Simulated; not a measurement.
AlNi2: a fit and a missing row

AlNi2, P-3m1, a = 4.024 Å, c = 4.971 Å. The structure is a Materials Project entry; whether it is the stable form wasn't checked. The program: PBE, PAW, 420 eV, Γ-centred 12×12×8 mesh on 6 atoms, Gaussian smearing 0.10 eV; no spin polarisation. Shape and atoms are relaxed at each volume; pressure is positive in compression.

| V (Å³/atom) | P (GPa) |
| --- | --- |
| 10.225 | 29.19 |
| 10.574 | 19.98 |
| 10.922 | 12.18 |
| 11.271 | 5.59 |
| 11.619 | 0.01 |
| 11.968 | ? |
| 12.316 | -8.72 |
| 12.781 | -13.10 |

Q: Take V0 = 11.619 Å³/atom, count pressures from its P0 = 0.01 GPa, fit the third-order Birch–Murnaghan form to the other rows, and predict the missing pressure.

A: With the Eulerian strain f = ½[(V0/V)^(2/3) − 1] and y = (P − P0)/[3f(1 + 2f)^(5/2)], the form is the line y = B0 + 1.5 B0 (B0′ − 4) f. Rows (f, y): 0.04447, 176.8; 0.03242, 175.5; 0.02105, 173.8; 0.01024, 172.7; -0.01905, 168.3; -0.03078, 166.4. Means f = 0.009725, y = 172.25; Σ(Δf)² = 0.004319, ΣΔfΔy = 0.6002; the slope is their ratio. y = 170.9 + 139.0 f GPa, so B0 = 170.9 GPa and B0′ = 4 + 2 × (139.0)/(3 × 170.9) = 4.54. At V = 11.968, f = -0.00977, y = 169.54 and P = -4.72 GPa. The run gave -4.72 GPa, the same to the digits shown.

Wall-clock times with 6 atoms in the input, where recorded: PBE fixed-volume relaxation (7 runs), 60 to 79 s each; PBE cell relaxation, 2.1 min. They ran on one thread of AMD EPYC 7R43 (Zen 3). The times give a sense of scale, and aren't a controlled comparison. The hosts were shared, so the times are rough. The program was a development build.
